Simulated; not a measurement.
**ZrCo3B2: starts and ends of a spin-polarised SCF**

Wanted: the lowest electronic state of ZrCo3B2 in this cell. One SCF may end in a higher state, so several starts are tried. System: ZrCo₃B₂, the deposited crystal structure (space group P6/mmm); the cell holds 6 atoms. Source: COD entry 1510632, which need not be the ambient phase.

Method: DFT PBE, PAW, plane waves, scalar-relativistic.

## (1) Starting point

Symmetry: P6/mmm, No. 191, hexagonal system. The conventional cell has a = 4.863 Å, b = 4.863 Å, c = 3.043 Å, α = 90.00°, β = 90.00°, γ = 120.00°. Zr (site symmetry 6/mmm) is surrounded by 6 B at 2.81 Å and 12 Co at 2.87 Å and 2 Zr at 3.04 Å. Co (site symmetry mmm) is surrounded by 4 B at 2.07 Å. Around B (site symmetry -6m2) lie 6 Co at 2.07 Å and 3 Zr at 2.81 Å.

As a file:

```cif
data_structure
_symmetry_space_group_name_H-M 'P 1'
_symmetry_Int_Tables_number 1
_cell_length_a 4.8630
_cell_length_b 4.8630
_cell_length_c 3.0430
_cell_angle_alpha 90.000
_cell_angle_beta 90.000
_cell_angle_gamma 120.000
_cell_volume 62.32
loop_
_atom_site_label
_atom_site_type_symbol
_atom_site_fract_x
_atom_site_fract_y
_atom_site_fract_z
_atom_site_occupancy
Zr1 Zr 0.00000 0.00000 0.00000 1
Co1 Co 0.50000 0.00000 0.50000 1
Co2 Co 0.50000 0.50000 0.50000 1
Co3 Co 0.00000 0.50000 0.50000 1
B1 B 0.33333 0.66667 0.00000 1
B2 B 0.66667 0.33333 0.00000 1
```

Atoms are counted from 1 in the order of input.yaml (B6 and so on).

The first starts: parallel moments, plain SCF; opposed moments +-+, plain SCF; no spin polarisation; spin on, no moments given (the program may seed its own), plain SCF. Further starts follow from what these give.

A plain SCF has the search for lower states switched off and ends at the first converged state. Ends within 0.2 meV/atom and 0.1 μB count as one state.

The total moment includes the space between the atomic spheres.

## (2) Parallel moments, plain SCF

Input file input.yaml:

```yaml
crystal:
  lattice:
    - [4.86299933, 0.0, 0.0]
    - [-2.43149967, 4.21148096, 0.0]
    - [0.0, 0.0, 3.043]
  atoms:
    - { symbol: Zr, position: [0.0, 0.0, 0.0] }
    - { symbol: Co, position: [0.5, 0.0, 0.5], spin: 3.0 }
    - { symbol: Co, position: [0.5, 0.5, 0.5], spin: 3.0 }
    - { symbol: Co, position: [0.0, 0.5, 0.5], spin: 3.0 }
    - { symbol: B, position: [0.33333333, 0.66666667, 0.0] }
    - { symbol: B, position: [0.66666667, 0.33333333, 0.0] }
magnetization:
  spin_polarized: true
hamiltonian:
  xc: pbe
  pseudopotentials: { kind: paw }
basis:
  ecutwfc: 420
kpoints:
  mp_grid: { grid: [5, 5, 7] }
scf:
  occupations: { method: fermi_dirac, width: 0.05 }
  lower_state_search: "off"
output:
  forces: true
  stress: true
  write_density: true
  write_potential: true
  elf: true
  volumetric_format: npy
```

Command:

```console
$ dft run input.yaml --threads 2 --pin off --max-ram 5120MiB --backend cpu --events-out ev --progress --plain --runs-dir out
```

The log of the run:

```text
Engine: dft, aarch64-unknown-linux-gnu
Pseudopotentials: kind: paw
Pseudopotential: Zr, paw, valence charge 12, recommended cutoff 420 eV (normal), Zr.paw
Pseudopotential: Co, paw, valence charge 17, recommended cutoff 420 eV (normal), Co.paw
Pseudopotential: B, paw, valence charge 3, recommended cutoff 420 eV (normal), B.paw
Functional definition: PBE
  parameter kappa = 0.804
  parameter beta = 0.06672455060314922
  exchange = pbe_x(kappa = kappa, mu = beta*pi^2/3)
  correlation = pbe_c(beta = beta)
Crystal: 6 atoms, lattice volume = 62.322 Å³
Basis set: ecut = 420 eV, 1193 PW (Γ), exchange–correlation on 72×72×48 points (8 copies of the dense FFT grid, shifted against one another)
Bands: 47, of which v1, the nominal top of the filled ones, is band 35 counted from 1 (34 counted from 0)
Symmetry: 24 space group operations
Space group: P6/mmm (ITA 191), of the structure as read, at distance tolerance 4.0e-5 Å
Magnetic group: BNS 191.233 (UNI 1463), of the structure as read, at distance tolerance 4.0e-5 Å
k-points: 20 of 175
Non-local potential: Zr, projectors of the file, l = 0: 3, l = 1: 2, l = 2: 2, l = 3: 2
Non-local potential: Co, projectors of the file, l = 0: 3, l = 1: 2, l = 2: 3, l = 3: 1
Non-local potential: B, projectors of the file, l = 0: 2, l = 1: 2, l = 2: 1
PAW form: soft (Blöchl's): semilocal exchange-correlation on the pseudo side does not see the compensation charge
PAW one-centre angular grid: Zr, 590 points (default); XC on 64 Gauss nodes
PAW one-centre angular grid: Co, 590 points (default); XC on 64 Gauss nodes
PAW one-centre angular grid: B, 110 points (default); XC on 64 Gauss nodes
Initial density: superposition of atomic densities (chi_scale 0.1, normalization cell, long waves kept (reshape's long-wave potential 0.00 eV rms))
Starting moments: Σ|m| = 9 μB on 3 of 6 sites
Initial wavefunctions: pseudopotential atomic-orbital guess
Functional: x = pbe(κ = 0.804, μ = 0.2195149727645171), c = pbe(β = 0.06672455060314922)
SCF iter   1: F=—  HF=-19877.141136 eV  |F-HF|=—  |Δ(HF+E_count)|=         —  Δρ=1.89e-1 (↑1.89e-1 ↓4.50e-2)  dr2=1.94e1  dr2_m=4.39e0  M=5.460 μB ∫|m|=6.135 μB  β_m=0.30  ethr=3.10e-3  ⟨swp⟩=6.0  Hψ=6247  notcnv=0  defer=5
preconditioner: auto → Kerker (q_TF=auto, 2.775 Å⁻¹)  [metal: Δε(μ)=0.004 eV  Ē_g=11.093 eV  σ=0.050 eV  W_gap=0.02  n_scr=26 (ndim 8)  ℏωp=30.8 eV  f_vac=0.000  D(μ)=6.80/eV (n_scr^D=82)]
spin=Collinear: Kerker preconditioning applied to the charge; magnetization (m = ρ↑ − ρ↓) channel mixes plain (no charge-response kernel on spin).
SCF iter   2: F=—  HF=-19875.251913 eV  |F-HF|=—  |Δ(HF+E_count)|=    1.89e0  Δρ=1.81e-1 (↑1.17e-1 ↓1.81e-1)  dr2=3.69e0  dr2_m=1.24e1  M=3.327 μB ∫|m|=4.624 μB  β_m=0.30  ethr=3.10e-3  ⟨swp⟩=2.6  Hψ=4034  notcnv=0  defer=140
SCF iter   3: F=—  HF=-19874.924279 eV  |F-HF|=—  |Δ(HF+E_count)|=   3.28e-1  Δρ=1.34e-1 (↑1.34e-1 ↓1.18e-1)  dr2=6.09e-1  dr2_m=8.97e0  M=4.112 μB ∫|m|=5.226 μB  β_m=0.30  ethr=3.10e-3  ⟨swp⟩=2.1  Hψ=2918  notcnv=0  defer=149
SCF iter   4: F=—  HF=-19875.545282 eV  |F-HF|=—  |Δ(HF+E_count)|=   6.21e-1  Δρ=1.46e-1 (↑1.04e-1 ↓1.46e-1)  dr2=1.13e0  dr2_m=8.90e0  M=2.975 μB ∫|m|=4.339 μB  β_m=0.30  ethr=8.82e-4  ⟨swp⟩=2.1  Hψ=2827  notcnv=0  defer=149
SCF iter   5: F=—  HF=-19876.092217 eV  |F-HF|=—  |Δ(HF+E_count)|=   5.47e-1  Δρ=1.14e-1 (↑9.44e-2 ↓1.14e-1)  dr2=3.66e-1  dr2_m=6.18e0  M=2.580 μB ∫|m|=3.904 μB  β_m=0.30  ethr=8.82e-4  ⟨swp⟩=2.3  Hψ=2715  notcnv=0  defer=137
Mixer restart at iter 5: flushing history
spin-set hold released at iteration 5 (the charge has settled, or the pull on large starting moments outlasts its swing): the magnetisation degrees of freedom join the quasi-Newton model from the next iteration; the mixer history was flushed
SCF iter   6: F=—  HF=-19876.467621 eV  |F-HF|=—  |Δ(HF+E_count)|=   3.75e-1  Δρ=9.27e-2 (↑8.67e-2 ↓9.27e-2)  dr2=1.27e-1  dr2_m=4.58e0  M=2.193 μB ∫|m|=3.460 μB  β_m=0.40  ethr=5.31e-4  ⟨swp⟩=2.0  Hψ=2184  notcnv=0  defer=137
SCF iter   7: F=—  HF=-19877.483547 eV  |F-HF|=—  |Δ(HF+E_count)|=    1.02e0  Δρ=7.55e-2 (↑1.56e-2 ↓7.55e-2)  dr2=1.91e0  dr2_m=1.14e0  M=0.932 μB ∫|m|=1.752 μB  β_m=0.46  ethr=1.84e-4  ⟨swp⟩=2.6  Hψ=3907  notcnv=0  defer=138
SCF iter   8: F=—  HF=-19877.565736 eV  |F-HF|=—  |Δ(HF+E_count)|=   8.22e-2  Δρ=2.72e-2 (↑2.06e-2 ↓2.72e-2)  dr2=1.04e0  dr2_m=4.22e-2  M=0.145 μB ∫|m|=0.440 μB  β_m=0.64  ethr=1.84e-4  ⟨swp⟩=2.8  Hψ=4153  notcnv=0  defer=114
SCF iter   9: F=—  HF=-19877.579613 eV  |F-HF|=—  |Δ(HF+E_count)|=   1.39e-2  Δρ=1.64e-2 (↑1.64e-2 ↓1.58e-2)  dr2=4.84e-1  dr2_m=8.06e-3  M=0.202 μB ∫|m|=0.382 μB  β_m=0.79  ethr=1.84e-4  ⟨swp⟩=2.0  Hψ=2392  notcnv=0  defer=117
SCF iter  10: F=—  HF=-19877.557193 eV  |F-HF|=—  |Δ(HF+E_count)|=   2.24e-2  Δρ=3.10e-3 (↑1.08e-3 ↓3.10e-3)  dr2=1.30e-3  dr2_m=1.83e-3  M=0.105 μB ∫|m|=0.151 μB  β_m=0.89  ethr=1.84e-4  ⟨swp⟩=2.0  Hψ=2632  notcnv=0  defer=117
SCF iter  11: F=—  HF=-19877.559270 eV  |F-HF|=—  |Δ(HF+E_count)|=   2.08e-3  Δρ=2.64e-3 (↑1.37e-3 ↓2.64e-3)  dr2=5.68e-3  dr2_m=5.66e-4  M=0.075 μB ∫|m|=0.090 μB  β_m=0.89  ethr=1.88e-6  ⟨swp⟩=2.2  Hψ=3442  notcnv=0  defer=104
SCF iter  12: F=—  HF=-19877.559199 eV  |F-HF|=—  |Δ(HF+E_count)|=   7.02e-5  Δρ=7.73e-4 (↑7.73e-4 ↓3.93e-4)  dr2=8.18e-5  dr2_m=1.81e-4  M=0.048 μB ∫|m|=0.051 μB  β_m=0.95  ethr=1.88e-6  ⟨swp⟩=2.4  Hψ=2803  notcnv=0  defer=104
SCF iter  13: F=—  HF=-19877.559313 eV  |F-HF|=—  |Δ(HF+E_count)|=   1.13e-4  Δρ=4.30e-4 (↑4.30e-4 ↓1.24e-4)  dr2=1.10e-4  dr2_m=2.85e-5  M=0.025 μB ∫|m|=0.025 μB  β_m=0.97  ethr=1.19e-7  ⟨swp⟩=2.0  Hψ=2529  notcnv=0  defer=104
SCF iter  14: F=—  HF=-19877.559344 eV  |F-HF|=—  |Δ(HF+E_count)|=   3.10e-5  Δρ=9.33e-5 (↑6.33e-5 ↓9.33e-5)  dr2=1.76e-6  dr2_m=1.80e-6  M=0.005 μB ∫|m|=0.005 μB  β_m=0.99  ethr=1.19e-7  ⟨swp⟩=2.0  Hψ=2442  notcnv=0  defer=104
SCF iter  15: F=—  HF=-19877.559345 eV  |F-HF|=—  |Δ(HF+E_count)|=   1.27e-6  Δρ=4.80e-5 (↑4.80e-5 ↓2.74e-5)  dr2=2.22e-6  dr2_m=1.89e-7  M=0.002 μB ∫|m|=0.002 μB  β_m=0.99  ethr=2.55e-9  ⟨swp⟩=2.0  Hψ=3196  notcnv=0  defer=104
SCF iter  16: F=—  HF=-19877.559345 eV  |F-HF|=—  |Δ(HF+E_count)|=   2.52e-7  Δρ=1.77e-5 (↑1.17e-5 ↓1.77e-5)  dr2=1.97e-7  dr2_m=6.21e-8  M=0.002 μB ∫|m|=0.002 μB  β_m=1.00  ethr=2.55e-9  ⟨swp⟩=2.0  Hψ=2325  notcnv=0  defer=104
iter 17 did not close the SCF: its close was put off for a magnetic moment that had not settled (scf_convergence_deferred on its scf_iter line)
SCF iter  17: F=-19877.559346 eV  HF=-19877.559346 eV  |F-HF|=2.00e-8  |Δ(HF+E_count)|=   1.77e-7  Δρ=7.91e-6 (↑7.91e-6 ↓7.21e-6)  dr2=2.13e-8  dr2_m=2.38e-8  M=0.001 μB ∫|m|=0.001 μB  β_m=1.00  ethr=1.45e-10  ⟨swp⟩=13.4  Hψ=11367  notcnv=0
SCF iter  18: F=—  HF=-19877.559346 eV  |F-HF|=—  |Δ(HF+E_count)|=   1.03e-7  Δρ=8.94e-6 (↑8.47e-6 ↓8.94e-6)  dr2=1.08e-7  dr2_m=9.99e-9  M=0.001 μB ∫|m|=0.001 μB  β_m=1.00  ethr=3.08e-11  ⟨swp⟩=2.1  Hψ=3177  notcnv=0  recentre
iter 19 did not close the SCF: its close was put off for a magnetic moment that had not settled (scf_convergence_deferred on its scf_iter line)
SCF iter  19: F=-19877.559346 eV  HF=-19877.559346 eV  |F-HF|=2.35e-8  |Δ(HF+E_count)|=   5.05e-8  Δρ=4.13e-6 (↑4.13e-6 ↓3.81e-6)  dr2=2.55e-8  dr2_m=1.18e-9  M=0.000 μB ∫|m|=0.000 μB  β_m=0.88  ethr=3.08e-11  ⟨swp⟩=6.0  Hψ=10613  notcnv=0
SCF iter  20: F=-19877.559346 eV  HF=-19877.559346 eV  |F-HF|=1.27e-9  |Δ(HF+E_count)|=   5.53e-9  Δρ=8.81e-7 (↑8.81e-7 ↓8.77e-7)  dr2=1.40e-9  dr2_m=3.81e-11  M=0.000 μB ∫|m|=0.000 μB  ethr=3.08e-11  ⟨swp⟩=5.4  Hψ=9616  notcnv=0
WARN: the starting moments were not kept: the SCF closed with an absolute magnetisation of 4.5e-5 μB, where they sum to 9 μB in size (3 sites). That is at most 0.1 of that sum. Measured as dr2_m measures the in/out step, that magnetisation stands 4.8e-10 eV from none, at or under the dr2_threshold of 1.0e-7 eV: it is no larger than a step whose dr2_m would equal this threshold. The system may hold no moment; this SCF shows only that its start led to no more than that. To try another start: raise the starting moments (crystal.atoms[].spin, magnetization.per_species, magnetization.initial_magnetization, or on a non-collinear deck that types none of these the spinor_matrix: blocks that start its atoms; where the total moment is fixed, keep their sum and leave initial_magnetization as it is; typed ones take the place of any that the run laid by itself, positive ones on a crystal's lanthanoids without a Hubbard term where scf.initial_density.shell_occupations: [] is typed) or, if the notice of its spin-set hold's release reads "site moments contracting" or "site moments show no strong build", lengthen the hold (scf.mixing.spin_hold: { on: { confirm: 4 } }). Each may lead to a state that holds a moment. A second SCF, from the converged charge density, with the starting moments and any scf.initial_density.shell_occupations laid on it anew, would have followed, and was not run: the deck does not ask for one (magnetization.retry_lost_moments is false, the default). To let it run, set magnetization.retry_lost_moments: true and run the deck again, where that key's refused combinations let it; where memory then withholds it, that run's warning says so.
SCF 1 converged in 20 iterations: F = -19877.559346 eV  dr2 = 1.40e-9
SCF converged after 20 iterations
Magnetization: 0.0000 μB (34.5000 up, 34.5000 down)
Absolute magnetization: 0.0000 μB (∫|ρ↑−ρ↓|, with the PAW one-centre terms)
Spin contamination: 0.0000 ħ² per cell (⟨S²⟩ above its minimum at these occupations)
Per-site moments (μB) at R_I (Å): [(1.616011235079962e-5, 1.158157263775422), (5.620838239141647e-6, 0.8539539550002129), (5.620838238743051e-6, 0.8539539550002129), (5.620838238944815e-6, 0.8539539550002129), (-2.125954636509467e-7, 0.8539539550002129), (-2.1259546367770107e-7, 0.8539539550002129)]
Free energy (F): -19877.559346 eV
Harris-Foulkes:  -19877.559346 eV  (|F-HF|=1.27e-9)
Internal energy: -19877.524898 eV  (E = F + TS)
E sigma→0 (E₀):  -19877.542122 eV
Entropy (-TS):   -0.034448 eV (-5.741 meV/atom)
Fermi energy:    17.477253 eV
--- Per-component energies (eV) ---
  E_band       = -788.564285
  E_kinetic    = 1801.590646
  E_local      = -10568.190944  (includes V_loc(G=0)·N_el)
  E_nonlocal   = 1456.038987
  E_hartree    = 4479.625707
  E_xc         = -708.733400
  E_vxc        = -890.739833  (∫ρ·V_xc dr)
  E_paw        = -7652.770088  (= ΣΔE_a)
  E_vpaw       = -1546.519513  (= ΣTr[D̂ρ^β])
  E_aug_tail   = 0.000271  (compensation charges beyond the density's cutoff)
  E_ewald      = -8685.086076
  E_smearing   = -0.034448  (= −TS)
  E_closure    = -0.000000  (closes the sum)
  Σ components = -19877.559346   (vs F -19877.559346, Δ=0.00e0)
--- Forces (eV/Å), atoms counted from 1 ---
  atom   1  Zr     0.00000000     0.00000000     0.00000000
  atom   2  Co     0.00000000    -0.00000000     0.00000000
  atom   3  Co     0.00000000    -0.00000000     0.00000000
  atom   4  Co     0.00000000     0.00000000     0.00000000
  atom   5  B     -0.00000000     0.00000000     0.00000000
  atom   6  B      0.00000000    -0.00000000     0.00000000
  max |Σ_I F_I| component: 1.85e-17 eV/Å
--- Stress (GPa, compression-positive) ---
       -0.812438       0.000000       0.000000
        0.000000      -0.812438       0.000000
        0.000000       0.000000      -1.041898
  P = ⅓ Tr σ = -0.8889 GPa (-8.889 kbar)
--- Band table (eV; the first three rows and the last of 40) ---
  k-point 0 ↑: bands = ["-77.5150", "-77.4766", "-77.4766", "-41.1426", "-40.8995", "-40.8995", "-40.7752", "-40.7382", "-40.7382", "-40.6322", "-40.6322", "-40.5466", "-31.3944", "-9.4466", "-9.4466", "-9.0390", "6.2104", "11.4283", "11.4283", "11.5901", "12.8270", "13.0217", "13.5307", "14.7227", "14.7227", "15.2947", "15.2947", "16.5369", "16.5369", "16.5819", "16.5819", "16.7630", "16.7630", "16.9626", "17.8948", "17.9731", "18.2750", "18.9053", "18.9053", "21.5504", "21.5504", "23.2691", "23.2691", "24.8226", "24.9134", "24.9134", "25.7348"]
  k-point 1 ↑: bands = ["-77.5148", "-77.4764", "-77.4764", "-41.1423", "-40.8991", "-40.8991", "-40.7794", "-40.7421", "-40.7421", "-40.6319", "-40.6319", "-40.5464", "-31.3782", "-9.4295", "-9.4295", "-9.1999", "6.5273", "11.1758", "11.7486", "11.7486", "13.1579", "13.3656", "13.4207", "14.7778", "14.7778", "14.8129", "14.8129", "16.4116", "16.4116", "16.5805", "16.5805", "16.8933", "17.0465", "17.0465", "17.5214", "17.9747", "18.6833", "18.7163", "18.7163", "21.2003", "21.2003", "23.1654", "23.1654", "24.4424", "24.7741", "26.1263", "26.1263"]
  k-point 2 ↑: bands = ["-77.5143", "-77.4760", "-77.4760", "-41.1415", "-40.8982", "-40.8982", "-40.7888", "-40.7507", "-40.7507", "-40.6312", "-40.6312", "-40.5458", "-31.3416", "-9.5474", "-9.3908", "-9.3908", "7.4317", "10.6390", "12.1892", "12.6435", "12.6435", "14.0231", "14.1351", "14.1351", "14.2228", "14.8698", "14.8698", "16.1830", "16.1830", "16.6851", "16.6851", "16.7428", "16.7828", "16.7828", "16.7986", "17.9783", "18.1033", "18.1033", "20.2394", "21.7030", "21.7030", "22.7403", "22.9072", "22.9072", "24.6668", "26.2401", "26.2401"]
  k-point 19 ↓: bands = ["-77.4987", "-77.4908", "-77.4756", "-41.0395", "-40.9833", "-40.8763", "-40.7808", "-40.7729", "-40.7576", "-40.6529", "-40.6086", "-40.5839", "-31.3123", "-9.8042", "-9.3650", "-9.3621", "9.7756", "9.8275", "11.5186", "12.2784", "12.5412", "14.0092", "14.0246", "14.1396", "14.3496", "14.9067", "15.2020", "15.8863", "15.9253", "16.1128", "16.2074", "16.6582", "16.6750", "16.8897", "17.1687", "17.5796", "18.6332", "19.5043", "20.0381", "20.5459", "20.9295", "22.4148", "22.9720", "23.4089", "24.2497", "26.6598", "27.3761"]
```

Run time: 10 s. Hardware: 2 threads of Arm Neoverse V2, shared host; peak memory 0.42 GiB.

The state reached is non-magnetic, no gap on the k-mesh.

Density in a lattice plane of the grid's cell (edges 4.86 and 4.86 Å, at 0.000 of the third edge), which holds Zr and B.

Values in e/Å³, 12 rows by 12 columns:
```
4.07 2.23 0.41 0.20 0.26 0.33 0.33 0.25 0.20 0.41 2.21 4.08
1.44 0.41 0.21 0.29 0.45 0.53 0.45 0.29 0.21 0.40 1.39 2.21
0.25 0.20 0.29 0.51 0.59 0.61 0.51 0.29 0.20 0.24 0.40 0.41
0.20 0.26 0.45 0.59 0.31 0.58 0.45 0.26 0.20 0.20 0.21 0.20
0.24 0.33 0.53 0.61 0.58 0.54 0.33 0.25 0.26 0.29 0.29 0.25
0.26 0.33 0.45 0.51 0.45 0.33 0.27 0.33 0.45 0.51 0.45 0.33
0.24 0.25 0.29 0.29 0.26 0.25 0.33 0.54 0.58 0.61 0.53 0.33
0.20 0.20 0.21 0.20 0.20 0.26 0.45 0.58 0.31 0.59 0.45 0.26
0.25 0.41 0.40 0.24 0.20 0.29 0.51 0.61 0.59 0.51 0.29 0.20
1.44 2.21 1.39 0.40 0.21 0.29 0.45 0.53 0.45 0.29 0.21 0.41
4.07 4.08 2.21 0.41 0.20 0.25 0.33 0.33 0.26 0.20 0.41 2.23
2.67 4.07 1.44 0.25 0.20 0.24 0.26 0.24 0.20 0.25 1.44 4.07
```
Columns run along the first of these edges and rows up along the second, over one cell in 12 and 12 even steps from the bottom left corner. Atoms in the plane (fractional): Zr at (0.00, 0.00), B at (0.33, 0.67), B at (0.67, 0.33).

ELF in the same plane.

Ten even steps from ' ' (0.00) to '@' (0.80):
```
--##@@%%++....::======++======--::....++@@@@##--
@@@@%%++....--==++**********++==::..::**@@@@@@%%
@@##--....--++**############**==::..::**%%@@@@@@
==......--**####********####**==::....--**####**
....::==**##**==::..::++####**==::......::::::..
::::==++####==..    ..++####++==::..............
--==++**##++::      --**##**==--------::::::----
--==++####++::  ..--**##**++======++++++++++====
====**####**====++**##**++====++**########**++==
====++##############**======**##############++==
====++**########**++====++**##**++====**####**==
--====++++++++++======++**##**--..  ::++####++==
------::::::--------==**##**--      ::++##**++==
::..............::==++####++..    ..==####++==::
....::::::......::==**####++::..::==**##**==::..
==**####**--....::==**####********####**--......
@@@@@@@@%%**::..::==**############**++--....--##
@@%%@@@@@@**::..::==++**********++==--....++%%@@
----##@@@@++....::--======++======::....++%%@@##
  ::%%@@%%--....::--==========--::....--%%@@%%::
```
Columns run along the first of these edges and rows up along the second, over one cell in 24 and 20 even steps from the bottom left corner. Atoms in the plane (fractional): Zr at (0.00, 0.00), B at (0.33, 0.67), B at (0.67, 0.33).

Both are smooth fields of the valence electrons: close to the nuclei they are not physical.

Maxima of ELF outside the ion cores: 0.68 beside B, off the lines to its neighbours, 0.8 Å from B.

(Part 1 of 2 ends here.)
